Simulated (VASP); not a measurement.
**ZnS in VASP: one cell, several levels of theory**

Zincblende ZnS is computed at one geometry. Runs: PBE, r2SCAN.

The runs shown are made with VASP 6.6.1. PAW datasets, plane waves. Computed at 0 K without zero-point motion; spin polarisation is off.

**The experiment to reproduce.**

X-ray diffraction on polycrystalline, (111)-oriented films evaporated onto glass gives an average cubic lattice constant of $0.5407$ nm [2]. Zn K-edge EXAFS on a commercial powder gives a first-shell Zn–S distance of $2.34$ Å [6], which matches the bond length implied by that lattice constant.

Two optical gaps come from Tauc plots of thin films: $3.75$ eV at room temperature for a film made by decomposing a spin-coated xanthate at 250 °C, which its source regards as the expected bulk value [3], and $3.54$ eV for the evaporated films [2]. The usual room-temperature gap is about $3.7$ eV, so the second is somewhat low.

At the Zn K edge, a ground natural sphalerite has its first-derivative edge energy at $9662.0$ eV, with the Zn foil set to 9659 eV [4]. An Fe-bearing natural crystal with ZnO and ZnCO$_3$ inclusions shows features at $9662.6$ and $9665.2$ eV, assigned mainly to ZnS by comparison with reference spectra [5]. Their separation, $2.6$ eV, is less sensitive to the energy calibration than the absolute positions, but the upper feature shifts to higher energy at some spots of the crystal.

Photoemission gives a Zn $2p_{3/2}$ binding energy of $1022.2$ eV and a $2p$ spin–orbit splitting of $23.2$ eV [3]. Cd lines are reported alongside them, so both values may belong to a mixed Cd–Zn sulfide film.

The most doubtful value is the formation enthalpy at 298 K, $-190.7 \pm 0.8$ kJ/mol, from dissolution calorimetry on bulk pieces [1]. The reference value listed in the same source is $-207 \pm 4$ kJ/mol, a discrepancy far beyond the quoted uncertainties.

Sources

[1] "Observation of Negative Surface and Interface Energies of Quantum Dots" (2022, arXiv:2210.16616)
[2] "Effect of the Source toSubstrate Distance on Structural, Optoelectronic, and Thermoelectric Properties of Zinc Sulfide Thin Films" (2024, arXiv:2404.02404)
[3] "The deposition of thin films of cadmium zinc sulfide Cd1−xZnxS at 250 °C from spin-coated xanthato complexes: a potential route to window layers for photovoltaic cells" (2017, doi:10.1007/s10853-017-1872-1)
[4] "Zinc K-edge XANES spectroscopy of mineral and organic standards" (2019, doi:10.1107/S160057751900540X)
[5] "Combined micro X-ray absorption and fluorescence spectroscopy to map phases of complex systems: the case of sphalerite" (2019, doi:10.1038/s41598-019-55347-9)
[6] "The Critical Role of Thioacetamide Concentration in the Formation of ZnO/ZnS Heterostructures by Sol-Gel Process" (2018, doi:10.3390/nano8020055)

Compared below:

“Electronic, vibrational, and thermodynamic properties of ZnS (zincblende and rocksalt structure)”, 2009, arxiv:0911.5022 quotes, for a bulk crystal of ZnS at 19 K: band gap 3.85 eV (direct).

The results are compared with them further down.

### 1 The structure to begin with

The cell comes from an earlier relaxation with r2SCAN in another program.

It is cubic, F-43m (No. 216); conventional cell a = 5.388 Å, 19.55 Å³ an atom. Near Zn stand 4 S at 2.33 Å; near S stand 4 Zn at 2.33 Å.

The structure in full:

```xyz
2
Lattice="0.0000 2.6941 2.6941 2.6941 0.0000 2.6941 2.6941 2.6941 0.0000" Properties=species:S:1:pos:R:3 pbc="T T T"
Zn    0.0000    0.0000    0.0000
S     1.3470    1.3470    1.3470
```

### 2 PBE at this geometry

File INCAR:

```
ENCUT = 520.000000
SIGMA = 0.020000
EDIFF = 1.00e-07
GGA = PE
PREC = Accurate
IBRION = -1
ISIF = 2
ISMEAR = -1
NBANDS = 16
NELM = 120
NSW = 0
LASPH = .TRUE.
LCHARG = .FALSE.
LWAVE = .FALSE.
LREAL = .FALSE.
```

File KPOINTS:

```
KPOINTS created by Atomic Simulation Environment
0
Gamma
8 8 8
0 0 0
```

File KPOINTS_OPT:

```
special points
6
Reciprocal
0.0000000000 0.0000000000 0.0000000000 1
-0.5000000000 -0.5000000000 0.0000000000 1
-0.3750000000 -0.3750000000 0.2500000000 1
-0.3750000000 0.0000000000 0.3750000000 1
0.0000000000 0.0000000000 0.5000000000 1
-0.5000000000 -0.2500000000 0.2500000000 1
```

File POSCAR:

```
Zn S
 1.0000000000000000
     0.0000000000000000    2.6940858315445904    2.6940858315445904
     2.6940858315445904    0.0000000000000000    2.6940858315445904
     2.6940858315445904    2.6940858315445904    0.0000000000000000
 Zn  S
   1   1
Cartesian
  0.0000000000000000  0.0000000000000000  0.0000000000000000
  1.3470429157722950  1.3470429157722950  1.3470429157722950
```

Potentials: the recommended PBE PAW datasets, 18 valence electrons in the neutral cell.

Started as:

```
$ mpirun -np 1 vasp_std
```

Standard output, without the iteration lines:

```text
POSCAR found type information on POSCAR ZnS
 POSCAR found :  2 types and       2 ions
 LDA part: xc-table for (Slater+PW92), standard interpolation
 POSCAR, INCAR and KPOINTS ok, starting setup
 FFT: planning ... GRIDC
 FFT: planning ... GRID_SOFT
 FFT: planning ... GRID
 WAVECAR not read
 entering main loop
 Start KPOINTS_OPT (optional k-point list driver)
k-point batch [1-6\6]
```

OSZICAR:

```text
N       E                     dE             d eps       ncg     rms          rms(c)
DAV:   1     0.894007400444E+02    0.89401E+02   -0.89739E+03   928   0.134E+03
DAV:   2    -0.138026560336E+01   -0.90781E+02   -0.84379E+02  1064   0.260E+02
DAV:   3    -0.720942811656E+01   -0.58292E+01   -0.58067E+01  1168   0.638E+01
DAV:   4    -0.726945049271E+01   -0.60022E-01   -0.60013E-01  1160   0.678E+00
DAV:   5    -0.727017713569E+01   -0.72664E-03   -0.72664E-03  1160   0.704E-01    0.699E+00
DAV:   6    -0.686349642289E+01    0.40668E+00   -0.73680E-01  1384   0.301E+01    0.546E+00
DAV:   7    -0.684280980574E+01    0.20687E-01   -0.25191E-01  1120   0.455E+00    0.275E+00
DAV:   8    -0.684208760963E+01    0.72220E-03   -0.51765E-03  1200   0.900E-01    0.720E-01
DAV:   9    -0.684231981589E+01   -0.23221E-03   -0.12813E-03  1136   0.285E-01    0.975E-02
DAV:  10    -0.684249088094E+01   -0.17107E-03   -0.24161E-04  1096   0.124E-01    0.450E-02
DAV:  11    -0.684248062801E+01    0.10253E-04   -0.32480E-05  1136   0.604E-02    0.819E-03
DAV:  12    -0.684248101567E+01   -0.38765E-06   -0.34603E-06  1176   0.178E-02    0.446E-03
DAV:  13    -0.684248131788E+01   -0.30221E-06   -0.73675E-07  1088   0.584E-03    0.275E-03
DAV:  14    -0.684248128728E+01    0.30602E-07   -0.19768E-08   944   0.305E-03
   1 F= -.68424813E+01 E0= -.68424813E+01  d E =-.805562E-11
       N       E                     dE             ncg
DAV:   1     0.821208727940E+03   -0.31494E+04      192
DAV:   2     0.247196171115E+03   -0.57401E+03      232
DAV:   3     0.209025148661E+03   -0.38171E+02      264
DAV:   4     0.208675409609E+03   -0.34974E+00      224
DAV:   5     0.208671797871E+03   -0.36117E-02      256
DAV:   6     0.208671735805E+03   -0.62066E-04      240
DAV:   7     0.208671734501E+03   -0.13039E-05      264
DAV:   8     0.208671734473E+03   -0.28044E-07      192
```

The lines after F= are the extra pass for the points of KPOINTS_OPT, at fixed density; their E is not a total energy.

From OUTCAR:

```text
k-points           NKPTS =     29   k-points in BZ     NKDIM =     29   number of bands    NBANDS=     16

   NELECT =      18.0000    total number of electrons

   dimension x,y,z NGX =    28 NGY =   28 NGZ =   28
   dimension x,y,z NGXF=    56 NGYF=   56 NGZF=   56

  energy-cutoff  :      520.00
  volume of cell :       39.11
      direct lattice vectors                 reciprocal lattice vectors
     0.000000000  2.694085832  2.694085832    -0.185591711  0.185591711  0.185591711
     2.694085832  0.000000000  2.694085832     0.185591711 -0.185591711  0.185591711
     2.694085832  2.694085832  0.000000000     0.185591711  0.185591711 -0.185591711

 k-points in reciprocal lattice and weights: KPOINTS created by Atomic Simulation Env
   0.00000000  0.00000000  0.00000000       0.002
   0.12500000  0.00000000  0.00000000       0.016
   0.25000000  0.00000000  0.00000000       0.016
   0.37500000  0.00000000  0.00000000       0.016
   0.50000000  0.00000000  0.00000000       0.008
   0.12500000  0.12500000  0.00000000       0.012
   0.25000000  0.12500000  0.00000000       0.047
   0.37500000  0.12500000  0.00000000       0.047
[... 21 more k-points ...]

 E-fermi :   2.5942

 k-point     1 :       0.0000    0.0000    0.0000
  band No.  band energies     occupation
      1     -11.0127      2.00000
      2      -4.1849      2.00000
      3      -4.1849      2.00000
      4      -4.1849      2.00000
      5      -3.6761      2.00000
      6      -3.6761      2.00000
      7       2.1893      2.00000
      8       2.1893      2.00000
      9       2.1893      2.00000
     10       4.3426      0.00000
     11       8.5797      0.00000
     12       8.5797      0.00000
     13       8.5797      0.00000
     14      13.9624      0.00000
     15      13.9624      0.00000
     16      14.1103      0.00000

 k-point     2 :       0.1250    0.0000    0.0000
  band No.  band energies     occupation
      1     -10.8941      2.00000
      2      -4.1844      2.00000
      3      -4.1635      2.00000
      4      -4.1635      2.00000
      5      -3.6778      2.00000
      6      -3.6778      2.00000
      7       1.0693      2.00000
      8       2.0396      2.00000
      9       2.0396      2.00000
     10       5.1609      0.00000
     11       8.4938      0.00000
     12       8.8364      0.00000
     13       8.8364      0.00000
     14      13.3668      0.00000
     15      13.3668      0.00000
     16      14.8966      0.00000

 k-point     3 :       0.2500    0.0000    0.0000
  band No.  band energies     occupation
      1     -10.5842      2.00000
      2      -4.1388      2.00000
      3      -4.1166      2.00000
      4      -4.1166      2.00000
      5      -3.6746      2.00000
      6      -3.6746      2.00000
      7      -0.6637      2.00000
      8       1.7138      2.00000
      9       1.7138      2.00000
     10       5.6924      0.00000
     11       9.1541      0.00000
     12       9.2095      0.00000
     13       9.2095      0.00000
     14      13.1683      0.00000
     15      13.1683      0.00000
     16      14.4248      0.00000

 k-point     4 :       0.3750    0.0000    0.0000
  band No.  band energies     occupation
      1     -10.2316      2.00000
      2      -4.0795      2.00000
      3      -4.0795      2.00000
      4      -3.9214      2.00000
      5      -3.6573      2.00000
      6      -3.6573      2.00000
      7      -2.2026      2.00000
      8       1.4236      2.00000
      9       1.4236      2.00000
     10       5.5990      0.00000
     11       9.1949      0.00000
     12       9.1949      0.00000
     13      10.4918      0.00000
     14      14.0690      0.00000
     15      14.2860      0.00000
     16      14.2860      0.00000

 k-point     5 :       0.5000    0.0000    0.0000
  band No.  band energies     occupation
      1     -10.0694      2.00000
      2      -4.0678      2.00000
      3      -4.0678      2.00000
      4      -3.6451      2.00000
      5      -3.6451      2.00000
      6      -3.4709      2.00000
      7      -3.1597      2.00000
      8       1.3108      2.00000
      9       1.3108      2.00000
     10       5.5175      0.00000
     11       9.1113      0.00000
     12       9.1113      0.00000
     13      11.1001      0.00000
     14      14.3988      0.00000
     15      15.6204      0.00000
     16      15.6204      0.00000

[... the tables of k-points 6 to 29 left out ...]

  Total        0.5987188      0.5987188      0.5987188      0.0000000      0.0000000      0.0000000
  in kB       24.5284007     24.5284007     24.5284007      0.0000000      0.0000000      0.0000000
  external PRESSURE =      24.5284007 kB  Pullay stress =       0.0000000 kB

 POSITION                                       TOTAL-FORCE (eV/Angst)
 -----------------------------------------------------------------------------------
      0.00000      0.00000      0.00000         0.000000      0.000000      0.000000
      1.34704      1.34704      1.34704        -0.000000     -0.000000     -0.000000
 -----------------------------------------------------------------------------------
    total drift:                                0.000001      0.000001      0.000001

  FREE ENERGIE OF THE ION-ELECTRON SYSTEM (eV)
  ---------------------------------------------------
  free  energy   TOTEN  =        -6.8424812873 eV

  energy  without entropy=       -6.8424812873  energy(sigma->0) =       -6.84248129
```

Wall time 19 s (1 MPI rank of Intel Xeon Platinum 8488C, shared host); peak memory 0.17 GiB.

The levels at the points of KPOINTS_OPT are read from vasprun.xml.

Band energies at the special points (eV, zero at the top of v, the last band that the electrons fill by count):

```
point    v−1      v     c   c+1
    Γ   0.00   0.00  2.15  6.39
    X  -2.25  -2.25  3.39  4.07
    U  -3.15  -1.83  4.12  5.99
    K  -3.15  -1.83  4.12  5.99
    L  -0.88  -0.88  3.33  6.92
    W  -2.79  -2.75  5.70  6.08
```

Gap with PBE: 2.15 eV, direct (Γ). The pressure is 2.45 GPa; the forces vanish within 0.01 eV/Å.

(Continued in part 2 of 2.)
